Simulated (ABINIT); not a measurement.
# InP (F-43m) in ABINIT: notebook

One crystal, InP, is run at these levels: HCTH407, LDA, PBEsol; tasks: equation of state, band structure.

Everything below comes from runs of ABINIT 10.8.3 (patched build). Logs are shortened: lines on timing, memory, paths and dates and some standing lists are left out, and cuts for length are marked. The log counts tension as positive stress, the text compression.

**Measured values to compare with.**

A printed reference work, data compilation reports, for a bulk crystal of InP: band gap 1.4236 eV (direct) at 1.6 K; bulk modulus 71 GPa.

The runs below are set against these values where they give the same quantity.

**1. The crystal as given**

The structure is cubic, space group F-43m (No. 216). Conventional cell: a = 5.861 Å, b = 5.861 Å, c = 5.861 Å, α = 90.00°, β = 90.00°, γ = 90.00°. Around In (site symmetry -43m) lie 4 P at 2.54 Å. P (site symmetry -43m) has 4 In at 2.54 Å as nearest neighbours.

**2. Equation of state, HCTH407**

File run.abi:

```
ndtset 7
getwfk -1
scalecart1 3*0.9795861087
scalecart2 3*0.9864848297
scalecart3 3*0.9932883884
scalecart4 3*1.0000000000
scalecart5 3*1.0066227096
scalecart6 3*1.0131594038
scalecart7 3*1.0196128224

pp_dirpath "./"
pseudos "In.GGA_PBE-JTH.xml, P.GGA_PBE-JTH.xml"

acell 4.1443528445 4.1443528445 4.1443528445 Angstrom
rprim
     0.0000000000     0.7071067812     0.7071067812
     0.7071067812     0.0000000000     0.7071067812
     0.7071067812     0.7071067812     0.0000000000
ntypat 2
znucl 49 15
natom 2
typat 1 2
xred
     0.0000000000     0.0000000000     0.0000000000
     0.7500000000     0.7500000000     0.7500000000

ecut 544.227725 eV
pawecutdg 40.0

kptopt 1
ngkpt 8 8 8
nshiftk 1
shiftk 0.0 0.0 0.0

ixc 27

nband 13
occopt 3
tsmear 0.00183747

nstep 100
tolvrs 1.0e-9

iomode 3
prtwf 1
prtden 0
prteig 0
prtebands 0
```

Potentials or basis: JTH PAW PBE v2.0.

Run with:

```sh
$ abinit run.abi > log 2>&1
```

run.abo:

```text
.Version 10.8.3 of ABINIT
 DATASET    1 : space group F-4 3 m (#216); Bravais cF (face-center cubic)
================================================================================
 Values of the parameters that define the memory need for DATASET  1.
     intxc =       0    ionmov =       0      iscf =       7    lmnmax =      18
     lnmax =       6     mgfft =      32  mpssoang =       3    mqgrid =    3001
     natom =       2  nloc_mem =       2    nspden =       1   nspinor =       1
    nsppol =       1      nsym =      24    n1xccc =       1    ntypat =       2
    occopt =       3   xclevel =       2
       mpw =        1384          nfft =       32768          nkpt =          29
 PAW method is used; the additional fine FFT grid is defined by:
   mgfftf=        45    nfftf =     91125
================================================================================
================================================================================
[... 71 lines left out ...]
 DATASET    7 : space group F-4 3 m (#216); Bravais cF (face-center cubic)
================================================================================
 Values of the parameters that define the memory need for DATASET  7.
     intxc =       0    ionmov =       0      iscf =       7    lmnmax =      18
     lnmax =       6     mgfft =      36  mpssoang =       3    mqgrid =    3001
     natom =       2  nloc_mem =       2    nspden =       1   nspinor =       1
    nsppol =       1      nsym =      24    n1xccc =       1    ntypat =       2
    occopt =       3   xclevel =       2
       mpw =        1556          nfft =       46656          nkpt =          29
 PAW method is used; the additional fine FFT grid is defined by:
   mgfftf=        48    nfftf =    110592
================================================================================
================================================================================

--------------------------------------------------------------------------------
------------- Echo of variables that govern the present computation ------------
--------------------------------------------------------------------------------
 -outvars: echo values of preprocessed input variables --------
            acell      7.8316918452E+00  7.8316918452E+00  7.8316918452E+00 Bohr
              amu      1.14820000E+02  3.09737620E+01
             ecut      2.00000000E+01 Hartree
           getwfk          -1
             iscf           7
              ixc          27
           jdtset        1    2    3    4    5    6    7
         kptrlatt        8    0    0      0    8    0      0    0    8
          kptrlen1     6.13745323E+01
          kptrlen2     6.18067616E+01
          kptrlen3     6.22330286E+01
          kptrlen4     6.26535348E+01
          kptrlen5     6.30684709E+01
          kptrlen6     6.34780179E+01
          kptrlen7     6.38823474E+01
            natom           2
            nband          13
           ndtset           7
            ngfft1         32      32      32
            ngfft2         32      32      32
            ngfft3         32      32      32
            ngfft4         32      32      32
            ngfft5         32      32      32
            ngfft6         32      32      32
            ngfft7         36      36      36
          ngfftdg1         45      45      45
          ngfftdg2         45      45      45
          ngfftdg3         48      48      48
          ngfftdg4         48      48      48
          ngfftdg5         48      48      48
          ngfftdg6         48      48      48
          ngfftdg7         48      48      48
             nkpt          29
            nstep         100
             nsym          24
           ntypat           2
           occopt           3
        pawecutdg      4.00000000E+01 Hartree
         pawxcdev           0
           prtden           0
        prtebands           0
           prteig           0
            rprim1     0.0000000000E+00  6.9267198023E-01  6.9267198023E-01
                       6.9267198023E-01  0.0000000000E+00  6.9267198023E-01
                       6.9267198023E-01  6.9267198023E-01  0.0000000000E+00
            rprim2     0.0000000000E+00  6.9755011263E-01  6.9755011263E-01
                       6.9755011263E-01  0.0000000000E+00  6.9755011263E-01
[... 22 lines left out ...]
                       4.3060156374E+00  4.3060156374E+00  4.3060156374E+00
           xangst2     0.0000000000E+00  0.0000000000E+00  0.0000000000E+00
                       4.3363406902E+00  4.3363406902E+00  4.3363406902E+00
           xangst3     0.0000000000E+00  0.0000000000E+00  0.0000000000E+00
                       4.3662474334E+00  4.3662474334E+00  4.3662474334E+00
           xangst4     0.0000000000E+00  0.0000000000E+00  0.0000000000E+00
                       4.3957500000E+00  4.3957500000E+00  4.3957500000E+00
           xangst5     0.0000000000E+00  0.0000000000E+00  0.0000000000E+00
                       4.4248617758E+00  4.4248617758E+00  4.4248617758E+00
           xangst6     0.0000000000E+00  0.0000000000E+00  0.0000000000E+00
                       4.4535954493E+00  4.4535954493E+00  4.4535954493E+00
           xangst7     0.0000000000E+00  0.0000000000E+00  0.0000000000E+00
                       4.4819630641E+00  4.4819630641E+00  4.4819630641E+00
            xcart1     0.0000000000E+00  0.0000000000E+00  0.0000000000E+00
                       8.1371902485E+00  8.1371902485E+00  8.1371902485E+00
            xcart2     0.0000000000E+00  0.0000000000E+00  0.0000000000E+00
                       8.1944962931E+00  8.1944962931E+00  8.1944962931E+00
            xcart3     0.0000000000E+00  0.0000000000E+00  0.0000000000E+00
                       8.2510118470E+00  8.2510118470E+00  8.2510118470E+00
            xcart4     0.0000000000E+00  0.0000000000E+00  0.0000000000E+00
                       8.3067636180E+00  8.3067636180E+00  8.3067636180E+00
            xcart5     0.0000000000E+00  0.0000000000E+00  0.0000000000E+00
                       8.3617769012E+00  8.3617769012E+00  8.3617769012E+00
            xcart6     0.0000000000E+00  0.0000000000E+00  0.0000000000E+00
                       8.4160756748E+00  8.4160756748E+00  8.4160756748E+00
            xcart7     0.0000000000E+00  0.0000000000E+00  0.0000000000E+00
                       8.4696826976E+00  8.4696826976E+00  8.4696826976E+00
             xred      0.0000000000E+00  0.0000000000E+00  0.0000000000E+00
                       7.5000000000E-01  7.5000000000E-01  7.5000000000E-01
            znucl       49.00000   15.00000

================================================================================

 chkinp: Checking input parameters for consistency, jdtset=   1.

 chkinp: Checking input parameters for consistency, jdtset=   2.
[... 40 lines left out ...]
 getcut: wavevector=  0.0000  0.0000  0.0000  ngfft=  45  45  45
         ecut(hartree)=     40.000   => boxcut(ratio)=   2.01446

--- Pseudopotential description ------------------------------------------------
- pspini: atom type   1  psp file is ./In.GGA_PBE-JTH.xml
 Pseudopotential format is: paw10
 basis_size (lnmax)=  6 (lmn_size= 18), orbitals=   0   0   1   1   2   2
 Spheres core radius: rc_sph= 2.50644782
 Shapefunction is BESSEL type: shapef(r,l)=aa(1,l)*jl(q(1,l)*r)+aa(2,l)*jl(q(2,l)*r)
 Radius for shape functions =  1.40569481
 Compensation charge density is not taken into account in XC energy/potential

- pspini: atom type   2  psp file is ./P.GGA_PBE-JTH.xml
 Pseudopotential format is: paw10
 basis_size (lnmax)=  4 (lmn_size=  8), orbitals=   0   0   1   1
 Spheres core radius: rc_sph= 1.60765221
 Shapefunction is SIN type: shapef(r)=[sin(pi*r/rshp)/(pi*r/rshp)]**2
 Radius for shape functions =  1.60765221
 Compensation charge density is not taken into account in XC energy/potential

   4.69646342E+02                                ecore*ucvol(ha*bohr**3)
--------------------------------------------------------------------------------

================================================================================

--- !BeginCycle
iteration_state: {dtset: 1, }
solver: {iscf: 7, nstep: 100, nline: 4, wfoptalg: 10, }
tolerances: {tolvrs: 1.00E-09, }
...
[... 1100 lines left out ...]
 getcut: wavevector=  0.0000  0.0000  0.0000  ngfft=  36  36  36
         ecut(hartree)=     20.000   => boxcut(ratio)=   2.23940

 getcut : COMMENT -
  Note that boxcut > 2.2 ; recall that boxcut=Gcut(box)/Gcut(sphere) = 2
  is sufficient for exact treatment of convolution.
  Such a large boxcut is a waste : you could raise ecut
  e.g. ecut=   25.074542 Hartrees makes boxcut=2

 Fine grid specifications (used for densities):

 getcut: wavevector=  0.0000  0.0000  0.0000  ngfft=  48  48  48
         ecut(hartree)=     40.000   => boxcut(ratio)=   2.11133
--------------------------------------------------------------------------------
[... 147 lines left out ...]
-Cartesian components of stress tensor (GPa)         [Pressure= -8.1993E-02 GPa]
- sigma(1 1)=  8.19928292E-02  sigma(3 2)=  0.00000000E+00
- sigma(2 2)=  8.19928292E-02  sigma(3 1)=  0.00000000E+00
- sigma(3 3)=  8.19928292E-02  sigma(2 1)=  0.00000000E+00

== END DATASET(S) ==============================================================
================================================================================

 -outvars: echo values of variables after computation  --------
            acell      7.8316918452E+00  7.8316918452E+00  7.8316918452E+00 Bohr
           etotal1    -6.5277579754E+01
           etotal2    -6.5279500091E+01
           etotal3    -6.5280997116E+01
           etotal4    -6.5282126651E+01
           etotal5    -6.5282945741E+01
           etotal6    -6.5283449602E+01
           etotal7    -6.5283694955E+01
            fcart1     6.2044878382E-30  6.2044878382E-30 -1.8613463515E-29
                      -6.2044878382E-30 -6.2044878382E-30  1.8613463515E-29
            fcart2     6.1610983919E-30 -1.8483295176E-29  3.0805491960E-29
                      -6.1610983919E-30  1.8483295176E-29 -3.0805491960E-29
            fcart3     2.5037286746E-30  2.5037286746E-30  2.5037286746E-30
                      -2.5037286746E-30 -2.5037286746E-30 -2.5037286746E-30
            fcart4     8.4346836431E-47 -3.0389150490E-30 -8.4346836431E-47
                      -8.4346836431E-47  3.0389150490E-30  8.4346836431E-47
            fcart5     1.3193186025E-46  1.2075686431E-29 -1.3193186025E-46
                      -1.3193186025E-46 -1.2075686431E-29  1.3193186025E-46
[... 38 lines left out ...]
                       0.0000000000E+00  0.0000000000E+00  0.0000000000E+00
           xangst1     0.0000000000E+00  0.0000000000E+00  0.0000000000E+00
                       4.3060156374E+00  4.3060156374E+00  4.3060156374E+00
           xangst2     0.0000000000E+00  0.0000000000E+00  0.0000000000E+00
                       4.3363406902E+00  4.3363406902E+00  4.3363406902E+00
           xangst3     0.0000000000E+00  0.0000000000E+00  0.0000000000E+00
                       4.3662474334E+00  4.3662474334E+00  4.3662474334E+00
           xangst4     0.0000000000E+00  0.0000000000E+00  0.0000000000E+00
                       4.3957500000E+00  4.3957500000E+00  4.3957500000E+00
           xangst5     0.0000000000E+00  0.0000000000E+00  0.0000000000E+00
                       4.4248617758E+00  4.4248617758E+00  4.4248617758E+00
           xangst6     0.0000000000E+00  0.0000000000E+00  0.0000000000E+00
                       4.4535954493E+00  4.4535954493E+00  4.4535954493E+00
           xangst7     0.0000000000E+00  0.0000000000E+00  0.0000000000E+00
                       4.4819630641E+00  4.4819630641E+00  4.4819630641E+00
             xred      0.0000000000E+00  0.0000000000E+00  0.0000000000E+00
                       7.5000000000E-01  7.5000000000E-01  7.5000000000E-01
 Calculation completed.
```

Wall time 2.3 min (1 thread of Arm Neoverse V1, shared host); peak memory 0.15 GiB.

What came out:

```yaml
Equilibrium_volume: "26.94 Å³/atom (rough: see the caveat)"
Bulk_modulus: 52 GPa (rough)
```

Energy against volume, from the lowest point:
```csv
volume (Å³/atom),energy (meV/atom)
23.657,83.20
24.160,57.07
24.663,36.71
25.167,21.34
25.670,10.19
26.173,3.34
26.677,0.00
```

Caveat: the cutoff is too short for stress, so the log's stress isn't used; pressures at fixed basis lie under the slope of the energies; the minimum lies near or beyond the end of the volumes run; the PAW data sets were made with another functional, which shifts forces and pressure a little.

[end of part 1 of 2]
